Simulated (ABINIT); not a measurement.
YbS, 2 atoms in the cell. The structure is cubic, space group Fm-3m (No. 225). The conventional cell has a = 5.677 Å, b = 5.677 Å, c = 5.677 Å, α = 90.00°, β = 90.00°, γ = 90.00°. Yb (site symmetry m-3m) is surrounded by 6 S at 2.84 Å. Around S (site symmetry m-3m) lie 6 Yb at 2.84 Å. 

| Quantity | Value |
| --- | --- |
| Program | ABINIT 10.8.3 (patched build) |
| Task | single point |
| Functional | PBE |
| Potentials or basis | JTH PAW PBE v2.0 |
| Cutoff | 544 eV |
| k mesh | 6 × 6 × 6 |
| Occupations | fermi-dirac, width 0.05 eV |
| Spin | collinear spin, ferromagnetic start |
| Starting moments | [1.0, 0.0] μB |
| Fine-grid cutoff | 1088.46 eV |
| Exchange and correlation inside the PAW spheres | full angular mesh (pawxcdev 0, this build's default; the released program takes 1) |

Potentials or basis: JTH PAW PBE v2.0.

Command:

```console
$ abinit run.abi > log 2>&1
```

Hardware: 1 thread of Arm Neoverse V1, with other jobs on the host.

Task: Estimate the wall time of this run.

Result: Run time: 95 s on 1 thread of Arm Neoverse V1, with other jobs on the host, peak memory 0.17 GiB. Counts: scf iterations 37, mpi ranks 1, k points 16, bands 23, plane waves 1341.
